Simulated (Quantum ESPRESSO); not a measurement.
## ZrPbO3 in Quantum ESPRESSO: the effect of functional

ZrPbO3:

```xyz
5
Lattice="4.2089 0.0000 0.0000 0.0000 4.2089 0.0000 0.0000 0.0000 4.2089" Properties=species:S:1:pos:R:3 pbc="T T T"
Pb    2.1045    2.1045    2.1045
Zr    0.0000    0.0000    0.0000
O     0.0000    2.1045    0.0000
O     0.0000    0.0000    2.1045
O     2.1045    0.0000    0.0000
```

The cell is a database's computed one.

Alike in all runs:

- Program: Quantum ESPRESSO 7.5
- Task: phonons
- Cutoff: 1143 eV
- Density cutoff: 4572 eV
- k mesh: 2 × 2 × 2, shifted
- Occupations: fermi-dirac, width 0.05 eV
- Spin: no spin polarisation

Each run relaxes the cell or the atoms first.

```tsv
functional	potentials or basis	relaxed volume (Å³/atom)	dielectric constant (mean)
LDA	PseudoDojo 0.4.1 SR LDA standard	?	?
PBE	PseudoDojo 0.4.1 SR PBE standard	14.66	8.60
PBEsol	PseudoDojo 0.4.1 SR PBEsol standard	14.20	8.98
BLYP	PseudoDojo 0.4.1 SR PBE standard	15.14	8.35
WC	PseudoDojo 0.4.1 SR PBE standard	14.24	9.06
RPBE	PseudoDojo 0.4.1 SR PBE standard	14.95	8.28
vdW-DF-cx	PseudoDojo 0.4.1 SR PBE standard	14.29	8.85
```

Task: What does the run with functional LDA give?

Result: Relaxed volume 13.87 Å³/atom; dielectric constant 9.09 mean.

Caveats: all runs use coarse meshes; some modes are imaginary; the potentials were made for another functional, which shifts forces and pressure (some runs); the acoustic modes lie far from zero, so the frequencies are unreliable (some runs).

Wall-clock times: LDA phonon run, 2.4 min; PBEsol phonon run, 2.6 min; WC phonon run, 2.6 min; PBE phonon run, 2.7 min; BLYP phonon run, 2.9 min; RPBE phonon run, 3 min; vdW-DF-cx phonon run, 7.8 min. They ran on one thread of Arm Neoverse V2. Each time covers all that its run computed. The hosts were shared, so the times are rough.
